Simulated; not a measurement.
# TiRu (Pm-3m): equation of state

Aim: energy against volume of TiRu in PBE, for its equilibrium volume and stiffness.

Everything below comes from runs of the program. Logs are shortened: lines on timing, memory, paths and dates and some standing lists are left out, and cuts for length are marked.

## Step 1: The crystal as given

It takes space group Pm-3m (No. 221, cubic). The conventional cell has a = 3.067 Å, b = 3.067 Å, c = 3.067 Å, α = 90.00°, β = 90.00°, γ = 90.00°. Around Ru (site symmetry m-3m) lie 8 Ti at 2.66 Å. Around Ti (site symmetry m-3m) lie 8 Ru at 2.66 Å.

## Step 2: Single point, PBE, 13.56 Å³/atom (volume scaled by 0.94)

The input, input.yaml:

```yaml
crystal:
  lattice:
    - [3.0043905954, 0.0, 0.0]
    - [0.0, 3.0043905954, 0.0]
    - [0.0, 0.0, 3.0043905954]
  atoms:
    - { symbol: Ru, position: [0.0, 0.0, 0.0] }
    - { symbol: Ti, position: [0.5, 0.5, 0.5] }
hamiltonian:
  xc: pbe
  pseudopotentials: { kind: paw }
kpoints:
  mp_grid: { grid: [9, 9, 9] }
scf:
  occupations: { method: fermi_dirac, width: 0.05 }
output:
  forces: true
  stress: true
  eigenvalues: true
  write_density: true
  write_potential: true
  elf: true
  volumetric_format: npy
```

Potentials or basis: built-in PAW.

Command:

```sh
$ dft run input.yaml --threads 2 --pin off --max-ram 5120MiB --backend cpu --events-out ev --progress --plain --runs-dir out
```

Standard output:

```text
Warning: RAYON_NUM_THREADS=2 ignored (pool sized by the plan → 2); use --threads N
Engine: dft, x86_64-unknown-linux-gnu
Pseudopotentials: kind: paw
Pseudopotential: Ru, paw, valence charge 16, recommended cutoff 420 eV (normal), Ru.paw
Pseudopotential: Ti, paw, valence charge 12, recommended cutoff 420 eV (normal), Ti.paw
Functional definition: PBE
  parameter kappa = 0.804
  parameter beta = 0.06672455060314922
  exchange = pbe_x(kappa = kappa, mu = beta*pi^2/3)
  correlation = pbe_c(beta = beta)
Crystal: 2 atoms, lattice volume = 27.119 Å³
Basis set: ecut = 420 eV, 515 PW (Γ), exchange–correlation on 48×48×48 points (8 copies of the dense FFT grid, shifted against one another)
Bands: 18, of which v1, the nominal top of the filled ones, is band 14 counted from 1 (13 counted from 0)
Symmetry: 48 space group operations
Space group: Pm-3m (ITA 221), of the structure as read, at distance tolerance 3.0e-5 Å
k-points: 35 of 729
Non-local potential: Ru, projectors of the file, l = 0: 3, l = 1: 2, l = 2: 2, l = 3: 1
Non-local potential: Ti, projectors of the file, l = 0: 3, l = 1: 2, l = 2: 3, l = 3: 1
PAW form: soft (Blöchl's): semilocal exchange-correlation on the pseudo side does not see the compensation charge
PAW one-centre angular grid: Ru, 590 points (default); XC on 64 Gauss nodes
PAW one-centre angular grid: Ti, 590 points (default); XC on 64 Gauss nodes
Initial density: superposition of atomic densities (neutral atoms: chi_scale 0, normalization atom), corrected by the library's trained network
Initial wavefunctions: pseudopotential atomic-orbital guess
Functional: x = pbe(κ = 0.804, μ = 0.2195149727645171), c = pbe(β = 0.06672455060314922)
SCF iter   1: F=—  HF=-8379.734546 eV  |F-HF|=—  |Δ(HF+E_count)|=         —  Δρ=2.34e-3  dr2=1.59e-3  ethr=1.77e-3  ⟨swp⟩=4.9  Hψ=2550  notcnv=0
preconditioner: auto → none  [insulator: Δε(μ)=0.125 eV  Ē_g=4.744 eV  σ=0.050 eV  W_gap=0.55  n_scr=6 (ndim 8)  ℏωp=24.7 eV  f_vac=0.000  D(μ)=0.46/eV (n_scr^D=0)  ε∞_Penn≈28.1]
SCF iter   2: F=—  HF=-8379.734513 eV  |F-HF|=—  |Δ(HF+E_count)|=   3.30e-5  Δρ=8.77e-4  dr2=1.15e-4  ethr=5.70e-6  ⟨swp⟩=2.0  Hψ=1386  notcnv=0
SCF iter   3: F=—  HF=-8379.734489 eV  |F-HF|=—  |Δ(HF+E_count)|=   2.32e-5  Δρ=3.39e-4  dr2=2.54e-5  ethr=4.12e-7  ⟨swp⟩=2.6  Hψ=1097  notcnv=0
SCF iter   4: F=—  HF=-8379.734495 eV  |F-HF|=—  |Δ(HF+E_count)|=   5.51e-6  Δρ=3.11e-5  dr2=9.44e-8  ethr=9.08e-8  ⟨swp⟩=1.8  Hψ=662  notcnv=0
iter 5 did not close the SCF: its close was put off for the readings that it lacked (scf_convergence_deferred on its scf_iter line)
SCF iter   5: F=-8379.734495 eV  HF=-8379.734495 eV  |F-HF|=7.36e-9  |Δ(HF+E_count)|=   4.34e-8  Δρ=6.61e-6  dr2=9.40e-9  ethr=3.37e-10  ⟨swp⟩=2.0  Hψ=874  notcnv=0
SCF iter   6: F=-8379.734495 eV  HF=-8379.734495 eV  |F-HF|=2.55e-11  |Δ(HF+E_count)|=  6.82e-10  Δρ=1.59e-6  dr2=1.63e-10  ethr=3.36e-11  ⟨swp⟩=4.6  Hψ=3217  notcnv=0
SCF 1 converged in 6 iterations: F = -8379.734495 eV  dr2 = 1.63e-10
SCF converged after 6 iterations
Free energy (F): -8379.734495 eV
Harris-Foulkes:  -8379.734495 eV  (|F-HF|=2.55e-11)
Internal energy: -8379.730504 eV  (E = F + TS)
E sigma→0 (E₀):  -8379.732499 eV
Entropy (-TS):   -0.003991 eV (-1.996 meV/atom)
Fermi energy:    20.700651 eV
--- Per-component energies (eV) ---
  E_band       = -171.144716
  E_kinetic    = 794.014394
  E_local      = -1975.782493  (includes V_loc(G=0)·N_el)
  E_nonlocal   = 349.952313
  E_hartree    = 709.464640
  E_xc         = -291.110054
  E_vxc        = -365.327506  (∫ρ·V_xc dr)
  E_paw        = -4508.545215  (= ΣΔE_a)
  E_vpaw       = -392.930175  (= ΣTr[D̂ρ^β])
  E_aug_tail   = -0.000062  (compensation charges beyond the density's cutoff)
  E_ewald      = -3457.724027
  E_smearing   = -0.003991  (= −TS)
  E_closure    = 0.000000  (closes the sum)
  Σ components = -8379.734495   (vs F -8379.734495, Δ=0.00e0)
--- Forces (eV/Å), atoms counted from 1 ---
  atom   1  Ru    -0.00000000    -0.00000000    -0.00000000
  atom   2  Ti    -0.00000000     0.00000000     0.00000000
  max |Σ_I F_I| component: 3.81e-30 eV/Å
--- Stress (GPa, compression-positive) ---
       19.417329       0.000000       0.000000
        0.000000      19.417329       0.000000
        0.000000       0.000000      19.417329
  P = ⅓ Tr σ = 19.4173 GPa (194.173 kbar)
--- Band table (eV; the first three rows and the last of 35) ---
  k-point 0: bands = ["-51.9878", "-36.2575", "-21.9431", "-21.9431", "-21.9431", "-12.3830", "-12.3830", "-12.3830", "13.3377", "15.3711", "15.3711", "19.1410", "19.1410", "19.1410", "22.3827", "22.3827", "24.2662", "24.2662"]
  k-point 1: bands = ["-51.9860", "-36.2551", "-21.9629", "-21.9399", "-21.9399", "-12.4207", "-12.3839", "-12.3839", "13.6087", "15.5015", "15.5811", "19.0988", "19.0988", "19.2311", "22.1226", "22.4756", "23.7929", "23.7929"]
  k-point 2: bands = ["-51.9812", "-36.2493", "-22.0129", "-21.9318", "-21.9318", "-12.5154", "-12.3863", "-12.3863", "14.3569", "15.8765", "16.1460", "19.0053", "19.0053", "19.4841", "21.4298", "22.7108", "22.8471", "22.8471"]
  k-point 34: bands = ["-51.9439", "-36.1770", "-22.0851", "-22.0831", "-22.0831", "-12.6346", "-12.6346", "-12.6289", "16.9525", "17.1056", "17.1056", "19.1194", "19.1194", "19.1727", "21.5320", "21.5320", "23.8202", "23.8202"]
```

It took 1.1 s on 2 threads of Intel Xeon Platinum 8259CL at 2.50GHz (Skylake/Cascade Lake), shared host; peak memory 0.36 GiB.

What came out:

```yaml
Free_energy: -8379.7345 eV
Pressure: 19.4 GPa
Band_gap_on_the_k_mesh: none (metal or under the smearing width)
```

## Step 3: Single point, PBE, 13.85 Å³/atom (volume scaled by 0.96)

The input, input.yaml:

```yaml
crystal:
  lattice:
    - [3.0255489728, 0.0, 0.0]
    - [0.0, 3.0255489728, 0.0]
    - [0.0, 0.0, 3.0255489728]
  atoms:
    - { symbol: Ru, position: [0.0, 0.0, 0.0] }
    - { symbol: Ti, position: [0.5, 0.5, 0.5] }
hamiltonian:
  xc: pbe
  pseudopotentials: { kind: paw }
kpoints:
  mp_grid: { grid: [9, 9, 9] }
scf:
  occupations: { method: fermi_dirac, width: 0.05 }
output:
  forces: true
  stress: true
  eigenvalues: true
```

Potentials or basis: built-in PAW.

Command:

```sh
$ dft run input.yaml --threads 2 --pin off --max-ram 5120MiB --backend cpu --events-out ev --progress --plain --runs-dir out
```

Wall time 0.89 s (2 threads of Intel Xeon Platinum 8259CL at 2.50GHz (Skylake/Cascade Lake), shared host); peak memory 0.35 GiB.

Results (log left out):

```yaml
Free_energy: -8379.7935 eV
Pressure: 13.4 GPa
Band_gap_on_the_k_mesh: none (metal or under the smearing width)
```

## Step 4: Single point, PBE, 14.14 Å³/atom (volume scaled by 0.98)

Edit input.yaml of step 3 so:

```diff
@@ -2,5 +2,5 @@
   lattice:
-    - [3.0255489728, 0.0, 0.0]
-    - [0.0, 3.0255489728, 0.0]
-    - [0.0, 0.0, 3.0255489728]
+    - [3.0464154872, 0.0, 0.0]
+    - [0.0, 3.0464154872, 0.0]
+    - [0.0, 0.0, 3.0464154872]
   atoms:
```

Command:

```sh
$ dft run input.yaml --threads 2 --pin off --max-ram 5120MiB --backend cpu --events-out ev --progress --plain --runs-dir out
```

Wall time 0.81 s (2 threads of Intel Xeon Platinum 8259CL at 2.50GHz (Skylake/Cascade Lake), shared host); peak memory 0.35 GiB.

The run converged. Its results:

```
Free energy            : -8379.8321 eV
Pressure               : 8.1 GPa
Band gap on the k mesh : none (metal or under the smearing width)
```

## Step 5: Single point, PBE, 14.42 Å³/atom

Edit input.yaml of step 4 so:

```diff
@@ -2,5 +2,5 @@
   lattice:
-    - [3.0464154872, 0.0, 0.0]
-    - [0.0, 3.0464154872, 0.0]
-    - [0.0, 0.0, 3.0464154872]
+    - [3.067, 0.0, 0.0]
+    - [0.0, 3.067, 0.0]
+    - [0.0, 0.0, 3.067]
   atoms:
```

Command:

```sh
$ dft run input.yaml --threads 2 --pin off --max-ram 5120MiB --backend cpu --events-out ev --progress --plain --runs-dir out
```

Run time: 1.1 s. Hardware: 2 threads of Intel Xeon Platinum 8259CL at 2.50GHz (Skylake/Cascade Lake), shared host; peak memory 0.36 GiB.

It converged, with:

```yaml
Free_energy: -8379.8522 eV
Pressure: 3.2 GPa
Band_gap_on_the_k_mesh: none (metal or under the smearing width)
```

## Step 6: Single point, PBE, 14.71 Å³/atom (volume scaled by 1.02)

Edit input.yaml of step 5 so:

```diff
@@ -2,5 +2,5 @@
   lattice:
-    - [3.067, 0.0, 0.0]
-    - [0.0, 3.067, 0.0]
-    - [0.0, 0.0, 3.067]
+    - [3.0873118502, 0.0, 0.0]
+    - [0.0, 3.0873118502, 0.0]
+    - [0.0, 0.0, 3.0873118502]
   atoms:
```

Potentials or basis: built-in PAW.

Command:

```sh
$ dft run input.yaml --threads 2 --pin off --max-ram 5120MiB --backend cpu --events-out ev --progress --plain --runs-dir out
```

Run time: 0.88 s. Hardware: 2 threads of Intel Xeon Platinum 8259CL at 2.50GHz (Skylake/Cascade Lake), shared host; peak memory 0.35 GiB.

Results (log left out):

* Free energy: -8379.8558 eV
* Pressure: -1.1 GPa
* Band gap on the k mesh: none (metal or under the smearing width)

## Step 7: Single point, PBE, 15.00 Å³/atom (volume scaled by 1.04)

Edit input.yaml of step 6 so:

```diff
@@ -2,5 +2,5 @@
   lattice:
-    - [3.0873118502, 0.0, 0.0]
-    - [0.0, 3.0873118502, 0.0]
-    - [0.0, 0.0, 3.0873118502]
+    - [3.1073598915, 0.0, 0.0]
+    - [0.0, 3.1073598915, 0.0]
+    - [0.0, 0.0, 3.1073598915]
   atoms:
```

Command:

```sh
$ dft run input.yaml --threads 2 --pin off --max-ram 5120MiB --backend cpu --events-out ev --progress --plain --runs-dir out
```

Wall time 0.9 s (2 threads of Intel Xeon Platinum 8259CL at 2.50GHz (Skylake/Cascade Lake), shared host); peak memory 0.35 GiB.

It converged, with:

| Property | Result |
| --- | --- |
| Free energy | -8379.8445 eV |
| Pressure | -5.1 GPa |
| Band gap on the k mesh | none (metal or under the smearing width) |

## Step 8: Single point, PBE, 15.29 Å³/atom (volume scaled by 1.06)

Edit input.yaml of step 7 so:

```diff
@@ -2,5 +2,5 @@
   lattice:
-    - [3.1073598915, 0.0, 0.0]
-    - [0.0, 3.1073598915, 0.0]
-    - [0.0, 0.0, 3.1073598915]
+    - [3.1271525264, 0.0, 0.0]
+    - [0.0, 3.1271525264, 0.0]
+    - [0.0, 0.0, 3.1271525264]
   atoms:
```

Command:

```sh
$ dft run input.yaml --threads 2 --pin off --max-ram 5120MiB --backend cpu --events-out ev --progress --plain --runs-dir out
```

It took 0.88 s on 2 threads of Intel Xeon Platinum 8259CL at 2.50GHz (Skylake/Cascade Lake), shared host; peak memory 0.35 GiB.

Results (log left out):

| Item | Value |
| --- | --- |
| Free energy | -8379.8198 eV |
| Pressure | -8.6 GPa |
| Band gap on the k mesh | none (metal or under the smearing width) |

## Step 9: Equation of state, PBE

Potentials or basis: built-in PAW.

This step only gathers the single runs of the series.

Results:

```yaml
Equilibrium_volume: 14.63 Å³/atom
Bulk_modulus: 216 GPa
Pressure_derivative_of_the_bulk_modulus: 4.3
```

Energy against volume, from the lowest point:
```
volume (Å³/atom)  energy (meV/atom)
          13.559              60.66
          13.848              31.16
          14.136              11.88
          14.425               1.81
          14.713               0.00
          15.002               5.65
          15.290              17.99
```

PBE usually gives volumes a little too large and moduli too small. Zero-point motion and thermal expansion aren't in these numbers.
